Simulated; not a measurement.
Runs of the program on ScS. The structure is cubic, space group Fm-3m (No. 225). The conventional cell has a = 5.166 Å, b = 5.166 Å, c = 5.166 Å, α = 90.00°, β = 90.00°, γ = 90.00°. Sc (site symmetry m-3m) is surrounded by 6 S at 2.58 Å. S (site symmetry m-3m) has 6 Sc at 2.58 Å as nearest neighbours.

```tsv
task	level	spin	k mesh	cutoff (eV)	smearing	atoms under strain	gap on the mesh (eV)	pressure (GPa)
single point	r2SCAN	collinear, ferromagnetic start	9 × 9 × 9	500	gaussian 0.05 eV	-	none	(a)
single point	PBEsol	off	9 × 9 × 9	420	gaussian 0.05 eV	-	none	-1.3
elastic constants	PBEsol	off	7 × 7 × 7	420	fermi-dirac 0.05 eV	relaxed	none	-1.2
single point	LDA	off	9 × 9 × 9	420	gaussian 0.02 eV	-	none	-4.4
```

Alike in all rows: potentials or basis built-in PAW; cell as given.

Question: Fill in the values left out.

Answer: (a) 2.7.

Caveats: the PAW data sets come from PBE, with cores solved anew for the run's functional, which leaves a small shift of forces and pressure; the magnetic or orbital state may not be the lowest (some runs); the starting moments weren't kept (some runs); elastic constants of metals need much finer meshes, so these are rough (some runs).

A gap of «none» marks a metal or a gap under the smearing width.

Runs at the PBE level aren't shown here.

Wall times with 2 atoms in the input: PBEsol single point, 0.69 s; LDA single point, 0.81 s; PBEsol elastic-constant run, 3.8 s; r2SCAN single point, 5 s. They ran on 2 threads of Arm Neoverse V1. This isn't a like-for-like benchmark. The hosts were shared, and the program was a development build.
